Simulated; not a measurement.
All numbers below come from DFT PBE, scalar-relativistic, plane waves, PAW.

Plane waves to 420 eV, a k mesh through Γ of 6×6×4 on the computed 6-atom cell and Gaussian smearing (0.02 eV); no spin polarisation.

```yaml
crystal:
  lattice:
    - [4.11583, 0.00000, 0.00000]
    - [0.00000, 4.11583, 0.00000]
    - [0.00000, 0.00000, 7.71918]
  atoms:
    - { symbol: Ba, position: [0.50000, 0.00000, 0.17876] }
    - { symbol: Ba, position: [0.00000, 0.50000, 0.82124] }
    - { symbol: Cl, position: [0.50000, 0.00000, 0.66223] }
    - { symbol: Cl, position: [0.00000, 0.50000, 0.33777] }
    - { symbol: F, position: [0.00000, 0.00000, 0.00000] }
    - { symbol: F, position: [0.50000, 0.50000, 0.00000] }
```

Problem. Is this geometry at equilibrium? Which atom feels the largest force?

Solution. It isn't. Atom 1 (Ba) feels (0.00, 0.00, 2.22) eV/Å, 2.223 eV/Å in size, and symmetry-related atoms feel the same size.

Problem. Give all forces and the stress.

Solution.
```tsv
atom	Fx	Fy	Fz
Ba1	0.000	0.000	2.223
Ba2	0.000	0.000	-2.223
Cl3	0.000	0.000	-0.185
Cl4	0.000	0.000	0.185
F5	0.000	0.000	0.000
F6	0.000	0.000	0.000
```
Stress (GPa, compression positive):
```
11.37  0.00  0.00
 0.00 11.37  0.00
 0.00  0.00  7.68
```

The PBE single point behind this (6 atoms in its input) needed 6.5 s of wall time on one thread (processor not recorded). The program was a development build.
